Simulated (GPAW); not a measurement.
# AgAu: band structure with PBEsol

Crystal: AgAu.

```
Au Ag
1.0
     1.45759    0.84154    4.73064
    -1.45759    0.84154    4.73064
     0.00000   -1.68308    4.73064
Au Ag
1 1
Direct
  0.50000 0.50000 0.50000
  0.00000 0.00000 0.00000
```

The cell comes from a database or a generator and needn't be the stable form of this composition.

- Program: GPAW 26.7.0
- Task: band structure
- Functional: PBEsol
- Potentials or basis: PAW data sets generated in the run's folder for this functional
- Cutoff: 600 eV
- Basis: pw
- k mesh: 7 × 7 × 7
- Occupations: fermi-dirac, width 0.05 eV
- Spin: no spin polarisation
- Maxiter: 150
- Band path: GLB1,BZGX,QFP1Z,LP
- Band points: 60

| Quantity | Value |
| --- | --- |
| Pressure | -3.6 GPa |
| Band gap along the path | none (metal or under the smearing width) |

Stress tensor (GPa, compression positive):
```
-4.38  0.00  0.00
 0.00 -4.38  0.00
 0.00  0.00 -2.13
```

Levels at the corners of the path, in eV from the Fermi level:
```csv
point,band 10,band 11,band 12,band 13,band 14,band 15,band 16,band 17
Γ,-4.63,-3.46,-3.46,-2.38,-2.38,-0.68,3.34,15.02
L,-3.92,-3.44,-2.90,-1.90,0.69,1.07,5.57,5.76
B1,-3.61,-3.54,-2.75,-2.43,2.77,3.49,3.86,4.51
B,-3.61,-3.54,-2.75,-2.43,2.77,3.49,3.86,4.51
Z,-4.30,-4.30,-3.60,-3.60,-2.96,-2.96,10.90,11.40
Γ,-4.63,-3.46,-3.46,-2.38,-2.38,-0.68,3.34,15.02
X,-3.67,-3.41,-2.82,-2.47,2.61,3.36,4.12,5.54
Q,-3.67,-3.41,-2.82,-2.47,2.61,3.36,4.12,5.54
F,-2.60,-2.36,-2.11,-1.86,-0.75,1.24,2.97,6.39
P1,-2.93,-2.56,-2.55,-1.91,0.06,0.57,3.10,7.57
Z,-4.30,-4.30,-3.60,-3.60,-2.96,-2.96,10.90,11.40
L,-3.92,-3.44,-2.90,-1.90,0.69,1.07,5.57,5.76
P,-2.93,-2.56,-2.55,-1.91,0.06,0.57,3.10,7.57
```

It took 110 s on 1 thread of Arm Neoverse V2, with other jobs on the host, peak memory 0.3 GiB.

Caveat: the k mesh is coarse (spacing up to 0.36 Å⁻¹), so the values aren't converged; with these Cu and Au data sets, volumes or pressures lay over 1.5 % or 2 GPa off other programs in two to four cells of ten; spin-orbit coupling is left out, which moves the levels of the heavy elements; the program warned that so skewed a cell can give wrong results.
